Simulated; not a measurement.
# GeS: equation of state with PBE

The system is GeS.

```xyz
4
Lattice="1.9341 -5.5290 0.0000 1.9341 5.5290 0.0000 0.0000 0.0000 3.8618" Properties=species:S:1:pos:R:3 pbc="T T T"
Ge    1.9341    3.9997    0.9654
Ge    1.9341   -3.9997    2.8963
S     1.9341    1.6487    0.9654
S     1.9341   -1.6487    2.8963
```

Measurements of this composition are mostly on another form, of space group No. 62.

```
Program             : unnamed code
Task                : equation of state
Functional          : PBE
Potentials or basis : built-in PAW
Cutoff              : 420 eV
Density cutoff      : 1680 eV
k mesh              : 7 × 7 × 7
Occupations         : fermi-dirac, width 0.05 eV
Spin                : no spin polarisation
```

The equilibrium volume is 21.17 Å³/atom, the bulk modulus at fixed shape and positions is 60 GPa and the pressure derivative of the bulk modulus is 4.0.

Energy against volume, from the lowest point:
| volume (Å³/atom) | energy (meV/atom) |
| --- | --- |
| 19.409 | 31.26 |
| 19.822 | 17.62 |
| 20.235 | 8.11 |
| 20.648 | 2.36 |
| 21.061 | 0.00 |
| 21.474 | 0.72 |
| 21.887 | 4.23 |

All runs of the series together: 23 s on 2 threads of Arm Neoverse V2, with other jobs on the host.

Caveat: the cell was scaled at fixed shape and fractional positions, which overstates the stiffness of a crystal with free parameters, most of all of layers and chains.
